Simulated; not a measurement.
The system is VSe2.

```
Se V
1.0
     3.35500    0.00000    0.00000
    -1.67750    2.90552    0.00000
     0.00000    0.00000    6.13400
Se V
2 1
Direct
  0.66667 0.33333 0.75000
  0.33333 0.66667 0.25000
  0.00000 0.00000 0.00000
```

Base run:

* Program: an electronic-structure code
* Functional: PBEsol
* Potentials or basis: all-electron LAPW, scalar-relativistic
* Cutoff: 270 eV (chosen from the basis error)
* Basis error allowed: 0.002 eV/atom
* k mesh: 9 × 9 × 5
* Occupations: fermi-dirac, width 0.05 eV
* Spin: collinear spin, ferromagnetic start
* Starting moments: [0.0, 0.0, 2.0] μB

Its results: pressure -1.6 GPa; net moment 0.62 μB per cell; site moments Se -0.03; V +0.62 μB; largest force 0.133 eV/Å.

**Question.** The run is repeated on the same cell with these changes: functional from PBEsol to r2SCAN. What comes out?

**Answer.** Pressure 3.9 GPa; net moment 1.05 μB per cell; site moments Se -0.13; V +1.25 μB; largest force 0.168 eV/Å.

Caveats: this functional lacks dispersion, which binds the layers, so the pressure and a relaxed spacing across them are unreliable (some runs).

Wall-clock times with 3 atoms in the input: PBEsol band structure, 40 s; r2SCAN band structure, 52 s. They ran on 4 threads of Intel Xeon Platinum 8375C (Ice Lake). The times give a sense of scale, and aren't a controlled comparison. The hosts were shared with other jobs. The program was a development build.
